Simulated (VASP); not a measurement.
ScGe under changes of volume

One of the cells (19.495 Å³/atom); the others are scaled copies at fixed shape and fractional positions:

```
Ge Sc
1.0
     2.01812   -5.08429    0.00000
     2.01812    5.08429    0.00000
     0.00000    0.00000    3.79995
Ge Sc
2 2
Direct
  0.41049 0.58951 0.75000
  0.58951 0.41049 0.25000
  0.13699 0.86301 0.75000
  0.86301 0.13699 0.25000
```

The cell comes from a database or a generator and needn't be the stable form of this composition.

| Quantity | Value |
| --- | --- |
| Program | VASP 6.6.1 |
| Functional | PBE |
| Potentials or basis | VASP PAW PBE potentials, release 64 (Ge_d, Sc_sv) |
| Cutoff | 520 eV |
| k mesh | 7 × 7 × 7 |
| Occupations | fermi-dirac, width 0.05 eV |
| Spin | no spin polarisation |

```tsv
volume (Å³/atom)	energy over the lowest point (meV/atom)	pressure (GPa)	largest force (eV/Å)
17.966	31.28	7.7	0.081
18.348	15.63	5.3	0.075
18.731	5.57	3.1	0.070
19.495	0.00	-0.7	0.064
19.877	?	?	?
20.260	10.77	-3.8	0.079
```

Task: What does the run at 19.877 Å³/atom give?

Result: Energy over the lowest point 3.55 meV/atom; pressure -2.3 GPa; largest force 0.065 eV/Å.

Worked out: A Birch-Murnaghan fit of order 3 (a polynomial in V^(-2/3)) to the other rows has its minimum at 19.35 Å³/atom with B0 = V·E''(V) = 90 GPa and B' = 4.3 at fixed shape and positions, which overstates the stiffness. It gives 3.54 meV/atom at 19.877 Å³/atom, against the run's 3.55, and -dE/dV = -2.3 GPa, against -2.3.

Energies are extrapolated to zero smearing.

Cost: 6 timed runs behind this (PBE equation of state; inputs of 4 atoms) took 1.8 to 2.7 min of wall time each (median 2 min), on one MPI rank of AMD EPYC 9R45 (Zen 5). Launch command: `mpirun -np 1 vasp_std > vasp.out`. The hosts were shared, so the times are rough.
